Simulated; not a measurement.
**SiO2 (Cristobalite): relaxation of cell and atoms with BLYP**

Crystal: SiO2 (Cristobalite).

```
CELL_PARAMETERS angstrom
4.98200 0.00000 0.00000
0.00000 4.98200 0.00000
0.00000 0.00000 6.96300
ATOMIC_POSITIONS crystal
Si 0.79897 0.20103 0.75000
Si 0.70103 0.70103 0.50000
Si 0.20103 0.79897 0.25000
Si 0.29897 0.29897 0.00000
O 0.10347 0.23989 0.82187
O 0.26011 0.60347 0.07187
O 0.89653 0.76011 0.32187
O 0.73989 0.39653 0.57187
O 0.60347 0.26011 0.92813
O 0.76011 0.89653 0.67813
O 0.39653 0.73989 0.42813
O 0.23989 0.10347 0.17813
```

```
Program             : unnamed code
Task                : relaxation of cell and atoms
Functional          : BLYP
Potentials or basis : built-in PAW
Cutoff              : 420 eV (not typed: the program's choice for these potentials)
k mesh              : 5 × 5 × 3
Occupations         : fermi-dirac, width 0.05 eV
Spin                : no spin polarisation
```

```json
{
 "Relaxed volume": "16.02 Å³/atom",
 "Relaxed cell": "a = 5.156 Å, b = 5.156 Å, c = 7.233 Å, α = 90.00°, β = 90.00°, γ = 90.00°",
 "Space group after relaxing (to 0.05 Å)": "P4_12_12 (No. 92)",
 "Energy gained by relaxing": "18.7 meV/atom",
 "Ionic steps": "12",
 "Pressure after relaxing": "0.0 GPa",
 "Band gap on the k mesh": "5.45 eV, direct"
}
```

The path:
| step | energy change (eV) | largest force (eV/Å) | volume (Å³) |
| --- | --- | --- | --- |
| 1 | 0.0000 | 0.4067 | 172.82 |
| 2 | -0.1123 | 0.1817 | 177.28 |
| 3 | -0.1419 | 0.0576 | 182.43 |
| 4 | -0.1403 | 0.0260 | 184.37 |
| 5 | -0.1374 | 0.0061 | 185.34 |
| 6 | -0.2097 | 0.0063 | 185.34 |
| 7 | -0.2035 | 0.0133 | 189.69 |
| 8 | -0.1989 | 0.0072 | 190.97 |
| 9 | -0.1968 | 0.0010 | 191.50 |
| 10 | -0.2232 | 0.0011 | 191.50 |
| 11 | -0.2206 | 0.0012 | 192.29 |
| 12 | -0.2244 | 0.0012 | 192.29 |

Final structure:
```yaml
crystal:
  lattice:
    - [5.15602, 0.00000, 0.00000]
    - [0.00000, 5.15602, 0.00000]
    - [0.00000, 0.00000, 7.23309]
  atoms:
    - { symbol: Si, position: [0.78582, 0.21418, 0.75000] }
    - { symbol: Si, position: [0.71418, 0.71418, 0.50000] }
    - { symbol: Si, position: [0.21418, 0.78582, 0.25000] }
    - { symbol: Si, position: [0.28582, 0.28582, 0.00000] }
    - { symbol: O, position: [0.07643, 0.24403, 0.83464] }
    - { symbol: O, position: [0.25597, 0.57643, 0.08464] }
    - { symbol: O, position: [0.92357, 0.75597, 0.33464] }
    - { symbol: O, position: [0.74403, 0.42357, 0.58464] }
    - { symbol: O, position: [0.57643, 0.25597, 0.91536] }
    - { symbol: O, position: [0.75597, 0.92357, 0.66536] }
    - { symbol: O, position: [0.42357, 0.74403, 0.41536] }
    - { symbol: O, position: [0.24403, 0.07643, 0.16536] }
```

Levels at points of the mesh, in eV from the valence-band top:
| k point | band 29 | band 30 | band 31 | band 32 | band 33 | band 34 | band 35 | band 36 |
| --- | --- | --- | --- | --- | --- | --- | --- | --- |
| (0.00, 0.00, 0.00) | -0.65 | -0.18 | -0.18 | 0.00 | 5.45 | 8.57 | 8.57 | 8.81 |

It took 39 s on 4 threads of Arm Neoverse V1, with other jobs on the host, peak memory 0.51 GiB.

Caveat: odd divisions of the mesh miss points on the zone boundary, where band edges often lie, so the gap on the mesh can be too wide; the plane-wave basis is chosen anew once the cell has moved, so the energies of steps on either side of that aren't comparable; the pressure holds a Pulay correction of +0.6 GPa for the finite cutoff; the PAW data sets come from PBE, with cores solved anew for the run's functional, which leaves a small shift of forces and pressure. BLYP gives volumes clearly too large for solids.
